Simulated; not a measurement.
**YHg in the CsCl-type structure**

**What was measured.** A cell as deposited of cubic YHg (space group Pm-3m), temperature not stated, from the Crystallography Open Database (1963), has a = 3.680 Å and 24.92 Å³/atom.

Method: PBEsol, scalar-relativistic; no spin polarisation; PAW, 420 eV, Γ-centred 8×8×8 mesh, 0.05 eV Gaussian smearing. The datasets are the program's generated set soft_2.

```cif
data_structure
_symmetry_space_group_name_H-M 'P 1'
_symmetry_Int_Tables_number 1
_cell_length_a 3.6671
_cell_length_b 3.6671
_cell_length_c 3.6671
_cell_angle_alpha 90.000
_cell_angle_beta 90.000
_cell_angle_gamma 90.000
_cell_volume 49.31
loop_
_atom_site_label
_atom_site_type_symbol
_atom_site_fract_x
_atom_site_fract_y
_atom_site_fract_z
_atom_site_occupancy
Y1 Y 0.00000 0.00000 0.00000 1
Hg1 Hg 0.50000 0.50000 0.50000 1
```

The start was a prototype's sites filled with these elements; the Crystallography Open Database holds the compound in this structure.

The cell above was scaled in volume, its shape and atoms being fixed by the lattice's symmetry. Energies are counted from the cell above.

| V (Å³/atom) | ΔE (meV/atom) | P from the stress (GPa) |
| --- | --- | --- |
| 23.671 | 9.99 | 3.35 |
| 24.164 | 2.42 | 1.58 |
| 24.657 | 0.00 | 0.00 |
| 25.151 | 2.18 | -1.41 |
| 25.644 | 8.48 | -2.68 |

Q: Do the energies and the pressures agree? Compare −ΔE/ΔV between neighbouring points (1 meV/Å³ = 0.1602 GPa) with the mean of their pressures.

A: 
```json
{"interval (Å³/atom)": "23.67 to 24.16", "−ΔE/ΔV (GPa)": "2.5", "mean P (GPa)": "2.5"}
{"interval (Å³/atom)": "24.16 to 24.66", "−ΔE/ΔV (GPa)": "0.8", "mean P (GPa)": "0.8"}
{"interval (Å³/atom)": "24.66 to 25.15", "−ΔE/ΔV (GPa)": "-0.7", "mean P (GPa)": "-0.7"}
{"interval (Å³/atom)": "25.15 to 25.64", "−ΔE/ΔV (GPa)": "-2.0", "mean P (GPa)": "-2.0"}
```
They differ by 0.01 GPa at most.

Q: What do the two routes give for V0, B0 and B0′?

A: A third-order Birch–Murnaghan fit of the energies: V0 = 24.66 Å³/atom, B0 = 75 GPa, B0′ = 4.6. A polynomial of P in ln V, with B = −dP/d ln V at P = 0: V0 = 24.66 Å³/atom, B0 = 75 GPa, B0′ = 4.6.

B0·V0 = 74.7 GPa × 24.66 Å³ = 11.49 eV/atom sets the scale: near the minimum ΔE ≈ ½ B0 V0 x², with x = V/V0 − 1, and a pressure of 0.7 GPa squeezes the volume by about 1 %. At the ends of the curve: x = −4.0 % predicts 9.3 meV/atom and the run gives 10.0; x = +4.0 % predicts 9.1 meV/atom and the run gives 8.5. Compression costs more and expansion less than the parabola says, since the crystal stiffens as it shrinks; B0′ measures that.

**Against experiment.** PBEsol gives 3.667 Å and 24.66 Å³/atom, −1.0 % in volume (−0.3 % in length) from the database's cell. PBEsol was built to cure PBE's overestimate of volumes, and the static lattice lacks thermal expansion.

These numbers lack spin–orbit coupling. The run is a metal.

Timing: 5 of the runs behind this (PBEsol single point; inputs of 2 atoms) needed 1 to 4.3 s of wall time each (median 1 s), on 4 threads (processor not recorded). The program was a development build.
